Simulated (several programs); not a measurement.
# SrGaSiH (P3m1) from semi-empirical methods to plane-wave DFT

SrGaSiH (started from an entry of an open crystallographic database) with hydrogen sites as listed, relaxed with r2SCAN in the unnamed code, was computed with several methods. It is trigonal, P3m1 (No. 156); a = 4.166 Å, c = 4.979 Å in the conventional setting, 18.71 Å³ an atom. No spin polarisation and no zero-point or thermal motion.

```cif
data_structure
_symmetry_space_group_name_H-M 'P 1'
_symmetry_Int_Tables_number 1
_cell_length_a 4.1663
_cell_length_b 4.1663
_cell_length_c 4.9786
_cell_angle_alpha 90.000
_cell_angle_beta 90.000
_cell_angle_gamma 120.000
_cell_volume 74.84
loop_
_atom_site_label
_atom_site_type_symbol
_atom_site_fract_x
_atom_site_fract_y
_atom_site_fract_z
_atom_site_occupancy
Sr1 Sr 0.00000 0.00000 0.99988 1
Ga1 Ga 0.66667 0.33333 0.55004 1
Si1 Si 0.33333 0.66667 0.44753 1
H1 H 0.66667 0.33333 0.89945 1
```

Gaps and times are for a single point on this cell; volume and bulk modulus come from each method's own relaxation or energy curve at fixed shape, which is too stiff where a cell has free coordinates or axes. Times are rough, from shared hosts (Arm Neoverse V2; Intel Xeon 6975P-C), and each method has its own mesh and cell size. A dagger marks a closed or tiny gap in a crystal that DFT finds insulating: a failure of the method or a wrong SCF state. A double dagger marks a value from a curve with shape and coordinates held. A star marks a curve whose lowest point is an end point. PM6 (MOPAC), PM7 (MOPAC), GFN1-xTB (tblite) treat a cluster of cells at its zone centre, which samples few k points: where these miss a band edge, the gap comes out too large for that reason alone. Gaps from k meshes are read at a limited set of points (mesh, symmetry points, PBE's band edges), so each method's own least gap may be somewhat smaller. xTB and the PM methods were fitted mostly to molecules, and can miss a solid's gap by electronvolts. Minimal bases can be far off for gaps. Times of the plane-wave ladder aren't listed, since it ran on unlike processors and cards. GLLB-SC's gap includes the derivative discontinuity. G0W0 is at finite bands, cutoff and mesh. d marks a direct gap, i an indirect one (no mark: not told apart), a dash a value that wasn't computed or didn't pass its checks.

```
                              method              kind  gap (eV)  own volume (Å³/atom)  bulk modulus (GPa)  atoms computed  processor time
                              PBEsol         semilocal         –                 18.02                   –               4               –
light PBE (260 eV and a coarse mesh)  light plane-wave    0.45 i                     –                   –               4           1.9 s
                         PM7 (MOPAC)    semi-empirical      4.93                     –                   –         cluster
                   GFN1-xTB (tblite)     tight binding     0.04†                     –                   –         cluster
                                 LDA         semilocal    0.33 i                 17.40                   –               4               –
                      PBE/SZV (CP2K)       small basis    1.12 i               20.55*‡                56*‡               4
                         PM6 (MOPAC)    semi-empirical      2.86                     –                   –         cluster
                                 PBE         semilocal    0.47 i                 18.96                 56‡               4               –
                     PBE/DZVP (CP2K)       small basis    0.42 i                19.06‡                 58‡               4
                              r2SCAN         semilocal    0.69 i                 18.71                 62‡               4               –
                      GLLB-SC (GPAW)   model potential      1.25                     –                   –               4
                             PBE+SOC         semilocal    0.46 i                     –                   –               4               –
                                PBE0            hybrid    1.56 i                     –                   –               4               –
                               HSE06            hybrid    0.94 i                     –                   –               4               –
              PBE/single zeta (GPAW)       small basis    0.76 i                     –                   –               4
  G0W0@PBE (120 eV screening cutoff)         many-body      0.90                     –                   –               4               –
```

Against HSE06 (0.94 eV) and with closed or daggered gaps left aside, the nearest gap at the points sampled is that of G0W0@PBE (120 eV screening cutoff) (-0.04 eV) and the farthest that of PM7 (MOPAC) (+3.99 eV). HSE06 is only a yardstick of convenience, and nearness to it can be luck.

Volumes against r2SCAN's: PBEsol -3.7 %, LDA -7.0 %, PBE +1.4 %.

Runs without a result: GFN2-xTB (tblite) (single point).

Only the rows marked +SOC include spin-orbit coupling.
